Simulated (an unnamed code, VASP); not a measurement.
## AlCu3 in VASP and in the unnamed code

```xyz
4
Lattice="3.6374 0.0000 0.0000 0.0000 3.6374 0.0000 0.0000 0.0000 3.6374" Properties=species:S:1:pos:R:3 pbc="T T T"
Al    0.0000    0.0000    0.0000
Cu    1.7687    1.8187    0.0000
Cu    1.8187    0.0000    1.8187
Cu    0.0000    1.8187    1.8187
```

The cell comes from a database or a generator and needn't be the stable form of this composition.

Alike in both runs: task single point; functional PBE; k mesh 6 × 6 × 6; no spin polarisation.

```csv
,VASP,unnamed code
version,VASP 6.6.1,unnamed code
potentials or method,"VASP PAW PBE potentials, release 64 (Al, Cu)","plane waves, PAW"
plane-wave cutoff (eV),520,470
occupations,"fermi-dirac, width 0.1 eV",fermi-dirac
valence electrons in the cell,36,60
```

|  | VASP | unnamed code | unnamed code less VASP |
| --- | --- | --- | --- |
| rms of the force components (eV/Å) | 0.124 | 0.124 | -0.0003 |

Atom by atom the forces differ by 0.000 eV/Å (rms over components). The two sets of potentials don't hold the same shells in valence.
